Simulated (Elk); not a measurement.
## CaS (Oldhamite): single point with PBE

The system is CaS (Oldhamite).

```
Ca S
1.0
     0.00000    2.84300    2.84300
     2.84300    0.00000    2.84300
     2.84300    2.84300    0.00000
Ca S
1 1
Direct
  0.00000 0.00000 0.00000
  0.50000 0.50000 0.50000
```

* Program: Elk 11.2.3 (patched build)
* Task: single point
* Functional: PBE
* Potentials or basis: APW+lo converged
* rgkmax: 10
* k mesh: 8 × 8 × 8
* Occupations: fermi-dirac, width 0.05 eV
* Spin: no spin polarisation

* Band gap on the k mesh: 2.35 eV, indirect (least direct gap 3.16 eV)

Levels at points of the mesh, in eV from the valence-band top:
| k point | band 5 | band 6 | band 7 | band 8 | band 9 | band 10 | band 11 | band 12 |
| --- | --- | --- | --- | --- | --- | --- | --- | --- |
| (0.00, 0.00, 0.00) | -11.34 | 0.00 | 0.00 | 0.00 | 4.16 | 4.16 | 4.16 | 4.18 |
| (0.50, 0.00, 0.00) | -10.52 | -3.10 | -1.16 | -1.16 | 5.22 | 6.07 | 6.21 | 6.21 |
| (0.50, 0.50, 0.00) | -10.71 | -2.29 | -0.81 | -0.81 | 2.35 | 5.61 | 6.04 | 6.80 |

It took 33 s on 4 threads of Arm Neoverse V2, on a shared host, peak memory 0.27 GiB.

 A k mesh can miss the band edges.
